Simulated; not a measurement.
NbRu₃: hydrostatic pressure series

Computed with DFT PBEsol, scalar-relativistic, plane waves, PAW. Settings: 420 eV cutoff, 12×12×12 k-mesh, Gaussian smearing of 0.10 eV, no spin polarisation.

The relaxed crystal:

```xyz
4
Lattice="3.8511 0.0000 0.0000 0.0000 3.8511 0.0000 0.0000 0.0000 3.8511" Properties=species:S:1:pos:R:3 pbc="T T T"
Nb    0.0000    0.0000    0.0000
Ru    0.0000    1.9256    1.9256
Ru    1.9256    0.0000    1.9256
Ru    1.9256    1.9256    0.0000
```

Cell and atoms are relaxed at each pressure within the symmetry of the start, at zero temperature, so transitions that lower the symmetry aren't seen. The k-mesh given is that at zero pressure and may differ at others. a, b and c are the lengths of the cell vectors above.

```csv
P (GPa),V (Å³/atom),V/V0,a (Å),b (Å),c (Å)
-3,14.43,1.010,3.865,3.865,3.865
0,14.28,1.000,3.851,3.851,3.851
3,14.14,0.990,3.838,3.838,3.838
8,13.92,0.975,3.818,3.818,3.818
15,13.64,0.955,3.793,3.793,3.793
30,13.13,0.919,3.745,3.745,3.745
60,12.33,0.864,3.667,3.667,3.667
```

Question: What bulk modulus and pressure derivative fit these points?

Answer: A third-order Birch–Murnaghan fit gives B0 = 296 GPa and B0' = 4.4.

Time and hardware: 7 of the runs behind this (inputs of 4 atoms) needed 35 to 54 s of wall time each (median 41 s), on one thread of Arm Neoverse V1 or Arm Neoverse V2. Of these: PBEsol cell relaxation, 43 s. The hosts were shared, and the program was a development build.
